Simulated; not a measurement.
# Electric field gradients in CsCdN3O6

The cell is a structure deposited in the COD, its atoms then relaxed with PBE in this cell.

Space group R3:H (No. 146); a = 7.7305, c = 9.4170 Å, γ = 120.00°.

| site | Wyckoff | site symmetry | x | y | z |
| --- | --- | --- | --- | --- | --- |
| Cs | 3a | 3. | 0.0000 | 0.0000 | 0.5556 |
| Cd | 3a | 3. | 0.0000 | 0.0000 | 0.0200 |
| N | 9b | 1 | 0.8455 | 0.7223 | 0.1944 |
| O6 | 9b | 1 | 0.3435 | 0.9027 | 0.5071 |
| O9 | 9b | 1 | 0.9435 | 0.7149 | 0.2969 |

One atom of each set is listed; the run and its k-mesh use a cell of 11 atoms with edges of 5.46, 5.46, 5.46 Å.

Method: Kohn–Sham DFT, PBE, plane waves and PAW, scalar-relativistic, 420 eV cutoff, Γ-centred 4×4×4 k-points, Fermi–Dirac smearing 0.02 eV.

V_zz is the principal component of the electric field gradient with the largest magnitude, η = (V_xx − V_yy)/V_zz and C_Q = eQV_zz/h.

¹³³Cs: I = 7/2, Q = -3.430 mb; ¹⁴N: I = 1, Q = 20.44 mb; O-17: I = 5/2, Q = -25.58 mb. Quadrupole moments are those of Pyykkö's year-2017 table.

```
site  atoms                                                   first shell  V_zz (10²¹ V/m²)     η  C_Q (MHz)
  Cs      1                                           12 O at 3.13–3.29 Å             -0.28  0.00      0.023
  Cd      1                             6 O at 2.46–2.69 Å, 3 N at 2.48 Å             -2.79  0.00          –
   N      3      2 O at 1.25–1.26 Å, angle 116°; also 2 Cd at 2.48–3.01 Å             -9.98  0.22      -4.93
  O6      3  1 N at 1.26 Å; also 2 Cd at 2.46–3.33 Å, 2 Cs at 3.13–3.22 Å            -16.93  0.77       10.5
  O9      3  1 N at 1.25 Å; also 2 Cd at 2.69–3.30 Å, 2 Cs at 3.17–3.29 Å            -18.46  0.58       11.4
```

An axis of threefold or higher order runs through Cs and Cd, so V_zz lies along it and η is zero. At N V_zz points along the bisector of its two bonds (within 2°).

Cd has no stable isotope with a ground-state quadrupole moment in the table, so no C_Q is given.

Without spin–orbit coupling (the program notes it for Cd and Cs) the gradients can shift by some per cent, and by up to a factor of two, as the program warns.

The relaxation (9 steps) took 94 s of wall time (94 s of CPU time) and 0.49 GiB at its peak, on 1 thread of Arm Neoverse V1 (aarch64; 8 cores open to the job, memory cap 3.0 GiB, no GPU), a shared host with a load of 0.3 a core.
